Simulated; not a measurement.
All numbers below come from DFT PBE, scalar-relativistic, plane waves, PAW. All cells share a 420 eV cutoff and Γ-centred k meshes spaced at most about 0.3 Å⁻¹ (about 0.25 or finer for metals, 2π included). No spin polarisation.

Temperature and zero-point effects are left out.

Two forms of InGaAs₂ were relaxed alike.

A.

```yaml
crystal:
  lattice:
    - [4.20874, 0.00000, 0.00000]
    - [0.00000, 4.20874, 0.00000]
    - [0.00000, 0.00000, 6.00042]
  atoms:
    - { symbol: In, position: [0.00000, 0.00000, 0.50000] }
    - { symbol: Ga, position: [0.50000, 0.50000, 0.00000] }
    - { symbol: As, position: [0.50000, 0.00000, 0.76927] }
    - { symbol: As, position: [0.00000, 0.50000, 0.23073] }
```

B.

```yaml
crystal:
  lattice:
    - [5.38196, 0.00000, 0.00000]
    - [0.00000, 5.38196, 0.00000]
    - [0.00000, 0.00000, 2.99003]
  atoms:
    - { symbol: In, position: [0.50000, 0.50000, 0.50000] }
    - { symbol: Ga, position: [0.00000, 0.00000, 0.00000] }
    - { symbol: As, position: [0.00000, 0.50000, 0.00000] }
    - { symbol: As, position: [0.50000, 0.00000, 0.00000] }
```

Question: Which is lower in energy, and by how much?

Answer: A is lower, by 0.41 eV/atom. A has In and Ga ordered on zinc blende sites, space group P-4m2 (No. 115), 26.6 Å³/atom and no gap on its mesh; B has space group P4/mmm (No. 123), 21.7 Å³/atom and no gap. Counting As atoms around Ga and In (those within 1.25 times the shortest such distance or 1.15 times the sum of covalent radii, 1.27 where that leaves under three), A has In 4, Ga 4 and B has In 8, Ga 4. The lower one is the more open, so pressure narrows the difference. In A, around In lie 4 As at 2.65 Å; Ga is surrounded by 4 As at 2.52 Å; around As lie 2 Ga at 2.52 Å and 2 In at 2.65 Å. In B, In is surrounded by 2 In at 2.99 Å and 8 As at 3.08 Å; around Ga lie 4 As at 2.69 Å and 2 Ga at 2.99 Å; As has 2 Ga at 2.69 Å, 2 As at 2.99 Å and 4 In at 3.08 Å. Origin: A, reached from a Materials Project cell; B, invented.

The zero gap of P-4m2 may come from the functional, which often closes small gaps. Cells relaxed within their symmetry can be saddle points.
